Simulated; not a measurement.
Point defect: Ca on a Zn site in ZnS

Method: DFT PBE, scalar-relativistic, plane waves, PAW. Settings: 420 eV cutoff, 2×2×2 k-mesh, Gaussian smearing of 0.01 eV, collinear spin in charge +1, -1 alone.

Host crystal, relaxed:

```
Zn S
1.0
     3.84616    0.00000    0.00000
    -1.92308    3.33087    0.00000
     0.00000    0.00000   12.58869
Zn S
4 4
Cartesian
  1.9231 1.1103 9.4420
  0.0000 2.2206 3.1477
  0.0000 0.0000 6.2954
  0.0000 0.0000 0.0011
  1.9231 1.1103 11.8033
  0.0000 2.2206 5.5090
  0.0000 0.0000 8.6517
  0.0000 0.0000 2.3574
```

Supercell of 32 atoms, rows in host cell vectors: -2 -2 0; 2 0 0; 0 0 1. Atoms relax at the host's cell from a start displaced at random by 0.05 Å near the defect, so other minima may exist. The cell is small, so energies carry finite-size errors of tenths of an eV. The host's Kohn–Sham gap is 2.05 eV. Atoms are taken from and returned to the elements' standard states. Charged cells are corrected for image charges with the computed static dielectric tensor (mean 9.3) and aligned with the host's potential at far atoms (alignment terms reach 0.21 eV; the program doubts the alignment in some charges, where it is up to 0.21 eV). No band-filling term is added, and the Fermi level counts from the host's valence band top.

Starting moments were lost in some runs.

Defect: Ca on a Zn site at (0.667, 0.333, 0.750) of the host cell.

What is the formation energy of the neutral defect?

-1.42 eV.

Does the neutral defect carry a moment, and how do its surroundings relax?

The neutral run had no spin polarisation, so a moment wasn't tested. The nearest neighbours before are 4 S at 2.36 Å; after relaxation the atoms near the site are 3 S at 2.59 Å, 1 S at 2.60 Å; the largest move is 0.41 Å.

Charges +1, 0, -1 were computed. Which is stable where in the gap?

Among the charges computed the stable one is 0 at the valence band top and stays so across the gap. In charge +1, -1 the extra carrier would gain by moving to a band edge of the host, so it isn't bound in the gap. In charge +1, -1 the cell has partly filled bands: a level of the defect may be part filled, the carrier may sit in the host's bands, or levels may cross between the k points, so transitions that involve it are doubtful. Other sites of the defect weren't tried. Levels between neighbouring charges: (+1/0) -0.11 eV, (0/-1) 2.90 eV.

Timing: 7 of the runs behind this took 4 s to 2.1 min of wall time each (median 25 s), on 1 to 10 threads of Intel Xeon 6975P-C (Granite Rapids) or Intel Xeon Platinum 8259CL (Skylake/Cascade Lake), where recorded. For example: PBE single point, 13 s on 4 threads; PBE relaxation (3 runs), 47 s to 2.1 min each on 4 threads. Launch command of the longest: `dft run input.yaml --threads 4 --pin off --max-ram 10240MiB --backend cpu --events-out ev --progress --plain --runs-dir out`. Each time covers all that its run computed. Some machines were shared with other jobs. The program was a development build.
